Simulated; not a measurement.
Input and command of a calculation (plane waves; scalar-relativistic PAW potentials unless the input names others):

```yaml
crystal:
  lattice:
    - [-1.4247584035, 1.4247584035, 1.37608145]
    - [1.4247584035, -1.4247584035, 1.37608145]
    - [1.4608282365, 1.4608282365, -1.37608145]
  atoms:
    - { symbol: Cu, position: [0.0, 0.0, 0.0] }
basis:
  ecutwfc: 500
kpoints:
  mp_grid: { grid: [24, 23, 25] }
hamiltonian:
  xc: r2scan
scf:
  occupations: { method: gaussian, width: 0.15 }
  max_iter: 75
output:
  forces: true
  eigenvalues: true
  stress: true
```

```bash
dft run input.yaml --threads 1 --pin off --max-ram 2560MiB --backend cpu --events-out ev --progress --plain --runs-dir out
```

Abridged log:
```
Basis set: ecut = 500 eV, 305 PW (Γ), exchange–correlation on 72×72×80 points (64 copies of the dense FFT grid, shifted against one another)
Bands: 14, of which v1, the nominal top of the filled ones, is band 10 counted from 1 (9 counted from 0)
Symmetry: 2 space group operations
k-points: 6901 of 13800
SCF iter   1: F=—  HF=-6631.220105 eV  |F-HF|=—  |Δ(HF+E_count)|=         —  Δρ=3.98e-2  dr2=9.91e-2  dr2_τ=7.33e-4  ethr=1.77e-3  ⟨swp⟩=5.0  Hψ=475816  notcnv=0
SCF iter   2: F=—  HF=-6631.230674 eV  |F-HF|=—  |Δ(HF+E_count)|=   1.06e-2  Δρ=3.87e-2  dr2=9.22e-2  dr2_τ=1.06e-3  ethr=5.22e-4  ⟨swp⟩=2.3  Hψ=220337  notcnv=0  defer=2745
SCF iter   3: F=—  HF=-6631.201773 eV  |F-HF|=—  |Δ(HF+E_count)|=   2.89e-2  Δρ=4.43e-3  dr2=1.28e-3  dr2_τ=9.53e-6  ethr=4.85e-4  ⟨swp⟩=2.1  Hψ=162006  notcnv=0  defer=2745
SCF iter   4: F=—  HF=-6631.201682 eV  |F-HF|=—  |Δ(HF+E_count)|=   9.06e-5  Δρ=3.63e-4  dr2=1.26e-5  dr2_τ=5.32e-7  ethr=6.74e-6  ⟨swp⟩=1.4  Hψ=118753  notcnv=0  defer=2742
SCF iter   5: F=—  HF=-6631.201686 eV  |F-HF|=—  |Δ(HF+E_count)|=   4.03e-6  Δρ=1.68e-4  dr2=1.46e-6  dr2_τ=4.39e-8  ethr=6.61e-8  ⟨swp⟩=2.2  Hψ=128963  notcnv=0  defer=2742
SCF iter   6: F=—  HF=-6631.201689 eV  |F-HF|=—  |Δ(HF+E_count)|=   2.91e-6  Δρ=4.51e-5  dr2=1.49e-7  dr2_τ=1.80e-9  ethr=7.69e-9  ⟨swp⟩=2.0  Hψ=132229  notcnv=0  defer=2742
SCF iter   7: F=-6631.201689 eV  HF=-6631.201689 eV  |F-HF|=1.46e-9  |Δ(HF+E_count)|=   2.52e-8  Δρ=4.99e-6  dr2=1.38e-9  dr2_τ=3.59e-11  ethr=5.26e-10  ⟨swp⟩=5.8  Hψ=417369  notcnv=0
SCF 1 converged in 7 iterations: F = -6631.201689 eV  dr2 = 1.38e-9
SCF converged after 7 iterations
Free energy (F): -6631.201689 eV
Harris-Foulkes:  -6631.201689 eV  (|F-HF|=1.46e-9)
Internal energy: -6631.198399 eV  (E = F + TS)
E sigma→0 (E₀):  -6631.200044 eV
Entropy (-TS):   -0.003290 eV (-3.290 meV/atom)
Fermi energy:    17.222387 eV
--- Forces (eV/Å), atoms counted from 1 ---
  atom   1  Cu     0.00000000     0.00000000     0.00000000
--- Stress (GPa, compression-positive) ---
        0.373494      -3.011635       0.137291
       -3.011635       0.496254      -0.082902
        0.137291      -0.082902       0.479817
  P = ⅓ Tr σ = 0.4499 GPa (4.499 kbar)
```

**Question.** What should be changed?

**Answer.** The fault is a mesh that breaks the symmetry (kpoints.mp_grid.grid: [24, 24, 24] → [24, 23, 25], the first being the value of the sound run). Setting it back cures it. The log, from which this was withheld above, says: «Warning: crystal.symmetry: narrowed to the stabiliser of the k-point mesh — unitary ops 8 → 2; excluded 6 operations that carry a point of the 24×23×25 mesh (shift [0, 0, 0]) off the mesh (the run samples exactly the mesh kpoints.mp_grid names, as under crystal.symmetry.detect: false, and its converged state has the mesh's symmetry, not the crystal's; ε∞ …» The run converged all the same, with an energy at zero smearing 1.39 meV/atom below the reference's, pressure 0.45 GPa, largest force 0.000 eV/Å, no gap on the mesh, so convergence alone doesn't show that an input is right. A reference run from the same start on usual settings converged with pressure 0.42 GPa, largest force 0.000 eV/Å, no gap on the mesh.

Time: 110 s on 1 thread of Intel(R) Xeon(R) Processor @ 2.70GHz, with other jobs on the host, peak memory 1.6 GiB.